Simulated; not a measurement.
# Computed properties of LaH2

```
CELL_PARAMETERS angstrom
0.00000 2.82900 2.82900
2.82900 0.00000 2.82900
2.82900 2.82900 0.00000
ATOMIC_POSITIONS crystal
La 0.00000 0.00000 0.00000
H 0.25000 0.25000 0.25000
H 0.75000 0.75000 0.75000
```

Atoms are numbered in the order listed.

The cell is COD entry 1538926, as deposited and not checked against the literature; nothing was relaxed.

No spin–orbit coupling, which matters for the heavy atoms here.

All numbers are computed: DFT, PBE, all-electron LAPW, scalar-relativistic; DFT, PBE, PAW with the program's default frozen-core files, scalar-relativistic.

For LAPW: a Γ-centred 7×7×7 k mesh, Fermi–Dirac smearing of 0.01 eV, basis error target 0.5 meV/atom, no spin polarisation. PAW takes a cutoff of 420 eV at this cell. The runs share mesh, smearing and spin set-up. Values come from LAPW unless marked.

```
Pressure at this cell                                                                                                  : 1.8 kbar
Band gap                                                                                                               : none: with an odd electron count and no spin polarisation the bands can't all be full, a metal in this set-up (spin order or a larger cell could open a gap)
Density of states at the Fermi level (0.2 eV bin)                                                                      : 1.02 states/eV per cell
Löwdin charges (with 0.02 e of the cell spilling out of the atomic basis, so their sizes and signs hang on that basis) : La1 0.41, H2 -0.19 e
Bader charges (from the PAW run)                                                                                       : La1 +1.50, H2 -0.75 e
Volume per atom                                                                                                        : 15.09 Å³
```

Time and hardware: of two timed runs behind this (inputs of 3 atoms), the shorter needed 5.7 s of wall time and the longer 14 s, on one thread (processor not recorded). The program was a development build.
